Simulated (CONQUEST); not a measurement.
# GaP under changes of volume

One of the cells (20.240 Å³/atom); the others are scaled copies at fixed shape and fractional positions:

```xyz
4
Lattice="3.8541 0.0000 0.0000 0.0000 3.8541 0.0000 0.0000 0.0000 5.4505" Properties=species:S:1:pos:R:3 pbc="T T T"
Ga    0.0000    0.0000    0.0000
Ga    1.9270    1.9270    2.7252
P     0.0000    1.9270    1.3626
P     1.9270    0.0000    4.0879
```

- Program: CONQUEST 1.3
- Functional: LDA
- Potentials or basis: PseudoDojo NC LDA, DZP, grid of 36 × 36 × 60 points
- k mesh: 7 × 7 × 5
- Occupations: fermi-dirac, width 0.05 eV
- Spin: no spin polarisation

| volume (Å³/atom) | energy over the lowest point (meV/atom) | pressure (GPa) | gap on the mesh (eV) |
| --- | --- | --- | --- |
| 19.026 | 8.24 | 3.7 | 1.29 |
| 19.431 | 1.65 | 1.6 | 1.33 |
| 19.836 | 0.00 | -0.3 | 1.37 |
| 20.240 | 2.68 | -1.9 | 1.40 |
| 20.645 | 9.70 | -3.6 | 1.43 |
| 21.050 | ? | ? | ? |
| 21.455 | 34.67 | -6.1 | 1.18 |

Task: What does the run at 21.050 Å³/atom give?

Result: Energy over the lowest point 20.68 meV/atom; pressure -4.9 GPa; gap on the mesh 1.35 eV.

Worked out: A Birch-Murnaghan fit of order 3 (a polynomial in V^(-2/3)) to the other rows has its minimum at 19.78 Å³/atom with B0 = V·E''(V) = 88 GPa and B' = 3.0. It gives 20.41 meV/atom at 21.050 Å³/atom, against the run's 20.68, and -dE/dV = -5.0 GPa, against -4.9. The gap follows no smooth curve through the other rows.

Energies are extrapolated to zero smearing.

Caveats: an odd mesh through Γ misses points on the zone boundary, where band edges often lie; the basis of atomic orbitals isn't converged, which shifts pressures, moduli and gaps; the run breaks the cell's symmetry a little (some runs). Spin-orbit coupling on Ga is left out.

Cost: 7 timed runs behind this (LDA equation of state) needed 33 to 40 s of wall time each (median 37 s), on one thread of AMD EPYC 9R45 (Zen 5). Launch command: `Conquest`. The hosts were shared with other jobs.
